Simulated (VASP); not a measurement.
# BW: equation of state with PBEsol

The system is BW.

```
W B
1.0
     1.58091   -4.24112    0.00000
     1.58091    4.24112    0.00000
     0.00000    0.00000    3.09513
W B
2 2
Direct
  0.14461 0.85539 0.25000
  0.85539 0.14461 0.75000
  0.43898 0.56102 0.25000
  0.56102 0.43898 0.75000
```

The cell comes from a database or a generator and needn't be the stable form of this composition.

```json
{
  "Program": "VASP 6.6.1",
  "Task": "equation of state",
  "Functional": "PBEsol",
  "Potentials or basis": "VASP PAW PBE potentials, release 64 (W_sv, B)",
  "Cutoff": "520 eV",
  "k mesh": "9 × 9 × 9",
  "Occupations": "fermi-dirac, width 0.05 eV",
  "Spin": "no spin polarisation"
}
```

```json
{
  "Equilibrium volume": "10.29 Å³/atom",
  "Bulk modulus at fixed shape and positions": "362 GPa",
  "Pressure derivative of the bulk modulus": "4.2"
}
```

Energy against volume, from the lowest point:
```csv
volume (Å³/atom),energy (meV/atom)
9.754,33.70
9.961,11.67
10.169,0.80
10.376,0.00
10.584,8.25
10.791,24.68
10.999,48.45
```

All runs of the series together: 7.4 min on 1 thread of AMD EPYC 9R45 96-Core Processor (Zen 5), on a shared host.

Caveat: the cell was scaled at fixed shape and fractional positions, which overstates the stiffness of a crystal with free parameters, most of all of layers and chains; the PAW data sets were made with another functional, which shifts forces and pressure a little. Spin-orbit coupling is left out, which matters for the levels of W.
